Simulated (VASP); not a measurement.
# K2Te (Fm-3m) in VASP: notebook

Runs on K2Te. Level: PBE. Tasks: single point, relaxation of cell and atoms.

All numbers are computed with VASP 6.6.1; they aren't measurements. Logs are shortened: lines on timing, memory, paths and dates and some standing lists are left out, and cuts for length are marked.

### 1 The structure

The structure is cubic, space group Fm-3m (No. 225). The conventional cell has a = 8.231 Å, b = 8.231 Å, c = 8.231 Å, α = 90.00°, β = 90.00°, γ = 90.00°. K (site symmetry -43m) has 4 Te at 3.56 Å as nearest neighbours. Around Te (site symmetry m-3m) lie 8 K at 3.56 Å.

The cell comes from a database or a generator and needn't be the stable form of this composition.

### 2 Single point, PBE

File INCAR:

```
SYSTEM = K2Te
PREC = Accurate
ENCUT = 520
EDIFF = 1E-6
ISMEAR = 0
SIGMA = 0.02
LREAL = .FALSE.
LASPH = .TRUE.
NELM = 60
ALGO = Normal
ISIF = 2
LWAVE = .FALSE.
LCHARG = .FALSE.
GGA = PE
NBANDS = 19
```

File KPOINTS:

```
Automatic mesh
0
G
  6 6 6
  0 0 0
```

File POSCAR:

```
K2Te
1.0
    0.0000000000      4.1155605080      4.1155605080
    4.1155605080      0.0000000000      4.1155605080
    4.1155605080      4.1155605080      0.0000000000
K Te
2 1
Direct
    0.7500000000      0.7500000000      0.7500000000
    0.2500000000      0.2500000000      0.2500000000
    0.0000000000      0.0000000000      0.0000000000
```

Potentials or basis: VASP PAW PBE potentials, release 64 (K_sv, Te).

Run with:

```bash
$ cat potpaw_PBE.64/K_sv/POTCAR potpaw_PBE.64/Te/POTCAR > POTCAR
$ mpirun -np 1 vasp_std > vasp.out
```

OUTCAR:

```text
SYSTEM = K2Te
   PREC = Accurate
   ENCUT = 520
   EDIFF = 1E-6
   ISMEAR = 0
   LREAL = .FALSE.
   LASPH = .TRUE.
   NELM = 60
   ISIF = 2
   GGA = PE

 ion  position               nearest neighbor table
   1  0.750  0.750  0.750-   3 3.56   3 3.56   3 3.56   3 3.56
   2  0.250  0.250  0.250-   3 3.56   3 3.56   3 3.56   3 3.56
   3  0.000  0.000  0.000-   1 3.56   1 3.56   1 3.56   1 3.56   2 3.56   2 3.56   2 3.56   2 3.56

  LATTYP: Found a face centered cubic cell.
 ALAT       =     8.2311210160

  Lattice vectors:

 A1 = (   0.0000000000,   4.1155605080,   4.1155605080)
 A2 = (   4.1155605080,   0.0000000000,   4.1155605080)
 A3 = (   4.1155605080,   4.1155605080,   0.0000000000)

Analysis of symmetry for initial positions (statically):
=====================================================================
 Subroutine PRICEL returns:
 Original cell was already a primitive cell.

 Routine SETGRP: Setting up the symmetry group for a
 face centered cubic supercell.

 Subroutine GETGRP returns: Found 48 space group operations
 (whereof 48 operations were pure point group operations)
 out of a pool of 48 trial point group operations.

The static configuration has the point symmetry O_h .

Analysis of symmetry for dynamics (positions and initial velocities):
=====================================================================
 Subroutine PRICEL returns:
 Original cell was already a primitive cell.

 Routine SETGRP: Setting up the symmetry group for a
 face centered cubic supercell.

 Subroutine GETGRP returns: Found 48 space group operations
 (whereof 48 operations were pure point group operations)
 out of a pool of 48 trial point group operations.

The dynamic configuration has the point symmetry O_h .

 Subroutine INISYM returns: Found 48 space group operations
 (whereof 48 operations are pure point group operations),
 and found     1 'primitive' translations

----------------------------------------------------------------------------------------

                                     Primitive cell

  volume of cell :     139.4174

  direct lattice vectors                    reciprocal lattice vectors
     0.000000000  4.115560508  4.115560508    -0.121490135  0.121490135  0.121490135
     4.115560508  0.000000000  4.115560508     0.121490135 -0.121490135  0.121490135
     4.115560508  4.115560508  0.000000000     0.121490135  0.121490135 -0.121490135

  length of vectors
     5.820281487  5.820281487  5.820281487     0.210427086  0.210427086  0.210427086

  position of ions in fractional coordinates (direct lattice)
     0.750000000  0.750000000  0.750000000
     0.250000000  0.250000000  0.250000000
     0.000000000  0.000000000  0.000000000

  ion indices of the primitive-cell ions
   primitive index   ion index
                 1           1
                 2           2
                 3           3

----------------------------------------------------------------------------------------

 KPOINTS: Automatic mesh

Automatic generation of k-mesh.
 Grid dimensions read from file:
 generate k-points for:    6    6    6

 Generating k-lattice:

  Cartesian coordinates                     Fractional coordinates (reciprocal lattice)
    -0.020248356  0.020248356  0.020248356     0.166666667  0.000000000  0.000000000
     0.020248356 -0.020248356  0.020248356     0.000000000  0.166666667  0.000000000
     0.020248356  0.020248356 -0.020248356     0.000000000  0.000000000  0.166666667

  Length of vectors
     0.035071181  0.035071181  0.035071181

  Shift w.r.t. Gamma in fractional coordinates (k-lattice)
     0.000000000  0.000000000  0.000000000

 Subroutine IBZKPT returns following result:
 ===========================================

 Found     16 irreducible k-points:

 Following reciprocal coordinates:
            Coordinates               Weight
  0.000000  0.000000  0.000000      1.000000
  0.166667  0.000000  0.000000      8.000000
  0.333333  0.000000  0.000000      8.000000
  0.500000  0.000000  0.000000      4.000000
  0.166667  0.166667  0.000000      6.000000
  0.333333  0.166667  0.000000     24.000000
[... 8 lines left out ...]
 -0.333333  0.333333  0.166667     24.000000
 -0.333333  0.500000  0.166667     12.000000
   k-points           NKPTS =     16   k-points in BZ     NKDIM =     16   number of bands    NBANDS=     19
   number of dos      NEDOS =    301   number of ions     NIONS =      3
   total plane-waves  NPLWV = 110592
   dimension x,y,z NGX =    48 NGY =   48 NGZ =   48
   dimension x,y,z NGXF=    96 NGYF=   96 NGZF=   96
   ions per type =               2   1
   NGX,Y,Z   is equivalent  to a cutoff of  13.71, 13.71, 13.71 a.u.
   NGXF,Y,Z  is equivalent  to a cutoff of  27.42, 27.42, 27.42 a.u.
 SYSTEM =  K2Te
   PREC   = accura    normal or accurate (medium, high low for compatibility)
   ISTART =      0    job   : 0-new  1-cont  2-samecut
   ICHARG =      2    charge: 1-file 2-atom 10-const
   ISPIN  =      1    spin polarized calculation?
   LNONCOLLINEAR =      F non collinear calculations
   LSORBIT =      F    spin-orbit coupling
   LASPH  =      T    aspherical Exc in radial PAW
   ENCUT  =  520.0 eV  38.22 Ry    6.18 a.u.  10.82 10.82 10.82*2*pi/ulx,y,z
   NELM   =     60;   NELMIN=  2; NELMDL= -5     # of ELM steps
   EDIFF  = 0.1E-05   stopping-criterion for ELM
   LREAL  =      F    real-space projection
   EDIFFG = 0.1E-04   stopping-criterion for IOM
   NSW    =      0    number of steps for IOM
   IBRION =     -1    ionic relax: 0-MD 1-quasi-New 2-CG
   NFREE  =      0    steps in history (QN), initial steepest desc. (CG)
   ISIF   =      2    stress and relaxation
   ISYM   =      2    0-nonsym 1-usesym 2-fastsym
   POTIM  = 0.5000    time-step for ionic-motion
   TEBEG  =    0.0;   TEEND  =   0.0 temperature during run
   PSTRESS=    0.0 pullay stress
   NELECT =      24.0000    total number of electrons
   NUPDOWN=      -1.0000    fix difference up-down
   EMIN   =  10.00;   EMAX   =-10.00  energy-range for DOS
   EFERMI =   0.00;   METHOD = LEGACY
   ISMEAR =     0;   SIGMA  =   0.02  broadening in eV -4-tet -1-fermi 0-gaus
   EFERMI_NEDOS =   21; number of points for ismear=-14 and -15
   IALGO  =     38    algorithm
   IMIX   =      4    mixing-type and parameters
     AMIX     =   0.40;   BMIX     =  1.00
     AMIX_MAG =   1.60;   BMIX_MAG =  1.00
  volume/ion in A,a.u.               =      46.47       313.61
  Fermi-wavevector in a.u.,A,eV,Ry     =   0.910695  1.720964 11.284200  0.829365
  Thomas-Fermi vector in A             =   2.034887
   LORBIT       =      0    0 simple, 1 ext, 2 COOP (PROOUT), +10 PAW based schemes
   GGA     = PE    functional components
   LHFCALC =     F    Hartree Fock is set to
   AEXX    =    0.0000 exact exchange contribution
   IVDW    =     0    specifies the selected vdW correction
   LEPSILON=     F    determine dielectric tensor
   LRPA    =     F    only Hartree local field effects (RPA)
 non-spin polarized calculation
 Gauss-broadening in eV      SIGMA  =   0.02
  energy-cutoff  :      520.00
  volume of cell :      139.42
 maximum number of plane-waves:      3812
 NGX is ok and might be reduce to    48
   NGX = 21   NGY = 21   NGZ = 21

 number of electron      24.0000001 magnetization

 Free energy of the ion-electron system (eV)
  ---------------------------------------------------
  ext. energy  EPLUGINS =         0.00000000
  ---------------------------------------------------
  free energy    TOTEN  =        -8.33557167 eV

  energy without entropy =       -8.33557167  energy(sigma->0) =       -8.33557167

 E-fermi :  -0.1030     XC(G=0):  -6.7524

 val. band max:       -0.2507419394   @ k =   0.5000   0.0000   0.0000
 cond. band min:       1.8857740092   @ k =   0.0000   0.0000   0.0000
 fundamental gap:      2.1365159486
 Fermi energy:        -0.1029768444

 k-point     1 :       0.0000    0.0000    0.0000
  band No.  band energies     occupation
      1     -29.8561      2.00000
      2     -29.8330      2.00000
      3     -13.3974      2.00000
      4     -13.3974      2.00000
      5     -13.3974      2.00000
      6     -13.2997      2.00000
[... 11 lines left out ...]
     18       6.1603      0.00000
     19       6.6861      0.00000

 k-point     2 :       0.1667    0.0000    0.0000
  band No.  band energies     occupation
      1     -29.8545      2.00000
      2     -29.8345      2.00000
      3     -13.3941      2.00000
      4     -13.3915      2.00000
      5     -13.3915      2.00000
      6     -13.3126      2.00000
[... 11 lines left out ...]
     18       6.1348      0.00000
     19       6.1348      0.00000

 k-point     3 :       0.3333    0.0000    0.0000
  band No.  band energies     occupation
      1     -29.8501      2.00000
      2     -29.8386      2.00000
      3     -13.3860      2.00000
      4     -13.3748      2.00000
      5     -13.3748      2.00000
      6     -13.3398      2.00000
[... 11 lines left out ...]
     18       6.1699      0.00000
     19       6.1699      0.00000

 k-point     4 :       0.5000    0.0000    0.0000
  band No.  band energies     occupation
      1     -29.8443      2.00000
      2     -29.8443      2.00000
      3     -13.3789      2.00000
      4     -13.3562      2.00000
      5     -13.3533      2.00000
      6     -13.3533      2.00000
[... 231 lines left out ...]
     18       6.1985      0.00000
     19       6.8062      0.00000

 k-point    15 :      -0.3333    0.3333    0.1667
  band No.  band energies     occupation
      1     -29.8442      2.00000
      2     -29.8442      2.00000
      3     -13.4422      2.00000
      4     -13.4189      2.00000
      5     -13.3542      2.00000
      6     -13.3537      2.00000
[... 11 lines left out ...]
     18       6.2063      0.00000
     19       6.9185      0.00000

 k-point    16 :      -0.3333    0.5000    0.1667
  band No.  band energies     occupation
      1     -29.8462      2.00000
      2     -29.8423      2.00000
      3     -13.4575      2.00000
      4     -13.4268      2.00000
      5     -13.3872      2.00000
      6     -13.3194      2.00000
[... 11 lines left out ...]
     18       6.3197      0.00000
     19       6.7458      0.00000

------------------------ aborting loop because EDIFF is reached ----------------------------------------

  FORCE on cell =-STRESS in cart. coord.  units (eV):
  Direction    XX          YY          ZZ          XY          YZ          ZX
  --------------------------------------------------------------------------------------
  -------------------------------------------------------------------------------------
  Total        0.0197706      0.0197706      0.0197706     -0.0000000      0.0000000      0.0000000
  in kB        0.2272029      0.2272029      0.2272029     -0.0000000      0.0000000      0.0000000
  external PRESSURE =       0.2272029 kB  Pullay stress =       0.0000000 kB

 VOLUME and BASIS-vectors are now :
 -----------------------------------------------------------------------------
  energy-cutoff  :      520.00
  volume of cell :      139.42
      direct lattice vectors                 reciprocal lattice vectors
     0.000000000  4.115560508  4.115560508    -0.121490135  0.121490135  0.121490135
     4.115560508  0.000000000  4.115560508     0.121490135 -0.121490135  0.121490135
     4.115560508  4.115560508  0.000000000     0.121490135  0.121490135 -0.121490135

 POSITION                                       TOTAL-FORCE (eV/Angst)
 -----------------------------------------------------------------------------------
      6.17334      6.17334      6.17334        -0.000000     -0.000000     -0.000000
      2.05778      2.05778      2.05778         0.000000      0.000000      0.000000
      0.00000      0.00000      0.00000         0.000000      0.000000      0.000000
 -----------------------------------------------------------------------------------
    total drift:                               -0.000000     -0.000000      0.000000

  FREE ENERGIE OF THE ION-ELECTRON SYSTEM (eV)
  ---------------------------------------------------
  free  energy   TOTEN  =        -8.3355716727 eV

  energy  without entropy=       -8.3355716727  energy(sigma->0) =       -8.33557167
```

It took 84 s on 1 thread of AMD EPYC 7R43 (Zen 3), shared host; peak memory 0.28 GiB.

Results:

| Item | Value |
| --- | --- |
| Free energy | -8.3356 eV |
| Pressure | 0.0 GPa |
| Band gap on the k mesh | 2.14 eV, indirect (least direct gap 2.18 eV) |

Caveat: spin-orbit coupling is left out, which moves the levels of the heavy elements.

### 3 Relaxation of cell and atoms, PBE

This run uses another cell than the first one, of 45.65 Å³/atom, 0.982 times its volume.

File INCAR:

```
PREC = Accurate
ENCUT = 600
EDIFF = 1E-6
ISMEAR = 0
SIGMA = 0.02
LREAL = False
LASPH = True
NELM = 80
ALGO = Normal
ISIF = 3
LWAVE = False
LCHARG = False
GGA = PE
IBRION = 2
NSW = 100
EDIFFG = -0.01
```

File KPOINTS:

```
Automatic mesh
0
Gamma
  6 6 6
```

File POSCAR:

```
K2Te
1.0
    0.0000000000      4.0911879500      4.0911879500
    4.0911879500      0.0000000000      4.0911879500
    4.0911879500      4.0911879500      0.0000000000
K Te
2 1
Direct
    0.7500000000      0.7500000000      0.7500000000
    0.2500000000      0.2500000000      0.2500000000
    0.0000000000      0.0000000000      0.0000000000
```

Potentials or basis: VASP PAW PBE potentials, release 64 (K_sv, Te).

Run with:

```bash
$ cat potpaw_PBE.64/K_sv/POTCAR potpaw_PBE.64/Te/POTCAR > POTCAR
$ mpirun -np 1 vasp_std > vasp.out
```

Run time: 2.4 min. Hardware: 1 thread of AMD EPYC 7R43 (Zen 3), shared host; peak memory 0.3 GiB.

The run converged. Its results:

```
Free energy                            : -8.3358 eV
Relaxed volume                         : 46.65 Å³/atom
Relaxed cell                           : a = 5.828 Å, b = 5.828 Å, c = 5.828 Å, α = 60.00°, β = 60.00°, γ = 60.00°
Space group after relaxing (to 0.05 Å) : Fm-3m (No. 225)
Energy gained by relaxing              : 0.8 meV/atom
Ionic steps                            : 3
Pressure after relaxing                : 0.0 GPa
Band gap on the k mesh                 : 2.13 eV, indirect (least direct gap 2.17 eV)
```

Step by step:
```csv
step,energy change (eV),largest force (eV/Å),pressure (GPa),volume (Å³)
1,0.0000,0.0000,0.28,136.96
2,-0.0020,0.0000,0.12,138.54
3,-0.0024,0.0000,-0.01,139.94
```

Final structure:
```
CELL_PARAMETERS angstrom
0.00000 4.12074 4.12074
4.12074 0.00000 4.12074
4.12074 4.12074 0.00000
ATOMIC_POSITIONS crystal
K 0.75000 0.75000 0.75000
K 0.25000 0.25000 0.25000
Te 0.00000 0.00000 0.00000
```

Levels at points of the mesh, in eV from the valence-band top:
```csv
k point,band 8,band 9,band 10,band 11,band 12,band 13,band 14,band 15,band 16
"(0.00, 0.00, 0.00)",-13.06,-8.51,-0.04,-0.04,-0.04,2.13,4.97,4.97,6.40
"(0.50, 0.00, 0.00)",-13.10,-8.39,-0.70,0.00,0.00,3.89,4.61,4.96,4.96
"(0.50, 0.50, 0.00)",-13.03,-8.36,-0.75,-0.03,-0.03,3.14,4.26,5.99,6.25
```

Caveat: spin-orbit coupling is left out, which moves the levels of the heavy elements. A k mesh can miss the band edges.

[end of part 1 of 2]
